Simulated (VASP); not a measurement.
Crystal: RbAlH8N4.

```xyz
28
Lattice="7.6870 0.0000 0.0000 0.0000 7.6870 0.0000 0.0000 0.0000 5.1266" Properties=species:S:1:pos:R:3 pbc="T T T"
Rb    3.8435    0.0000    2.9561
Rb    0.0000    3.8435    2.1705
Al    3.8435    3.8435    0.0000
Al    0.0000    0.0000    0.0000
H     5.1222    1.7997    0.8795
H     2.9108    2.7967    3.0438
H     2.0437    1.2787    0.8795
H     2.7967    4.7762    2.0828
H     4.8902    2.9108    2.0828
H     5.6432    6.4082    0.8795
H     4.7762    4.8902    3.0438
H     2.5648    5.8872    0.8795
H     1.2787    5.6432    4.2471
H     6.7542    6.6402    2.0828
H     5.8872    5.1222    4.2471
H     6.6402    0.9327    3.0438
H     1.0468    6.7542    3.0438
H     1.7997    2.5648    4.2471
H     0.9327    1.0468    2.0828
H     6.4082    2.0437    4.2471
N     5.1227    4.5200    3.9325
N     4.5200    2.5643    1.1942
N     3.1670    5.1227    1.1942
N     2.5643    3.1670    3.9325
N     1.2792    0.6765    1.1942
N     0.6765    6.4077    3.9325
N     7.0105    1.2792    3.9325
N     6.4077    7.0105    1.1942
```

The cell comes from a database or a generator and needn't be the stable form of this composition.

Base run:

- Program: VASP 6.6.1
- Functional: PBE
- Potentials or basis: VASP PAW PBE potentials, release 64 (Rb_sv, Al, H, N)
- Cutoff: 520 eV
- k mesh: 4 × 4 × 6
- Occupations: fermi-dirac, width 0.02 eV
- Spin: no spin polarisation

Its results: band gap on the k mesh 2.94 eV, direct; pressure -0.1 GPa; largest force 0.047 eV/Å.

Q: The run is repeated on the same cell with these changes: functional from PBE to r2SCAN; further incar settings from LREAL = Auto; ALGO = Fast; EDIFF = 1e-08; NBANDS = 60 to LREAL = Auto; ALGO = Normal; EDIFF = 1e-08; NBANDS = 60. What comes out?

A: Band gap on the k mesh 3.43 eV, direct; pressure -2.3 GPa; largest force 0.253 eV/Å.

Caveats: the PAW data sets were made with another functional, which shifts forces and pressure a little (some runs).

A k mesh can miss the band edges.

Timing: of two timed runs behind this (inputs of 28 atoms), the shorter needed 16 min of wall time and the longer 36 min, on one MPI rank of Intel Xeon Platinum 8559C (Emerald Rapids). Launch command: `mpirun -np 1 vasp_std > vasp.out`. The hosts were shared with other jobs.
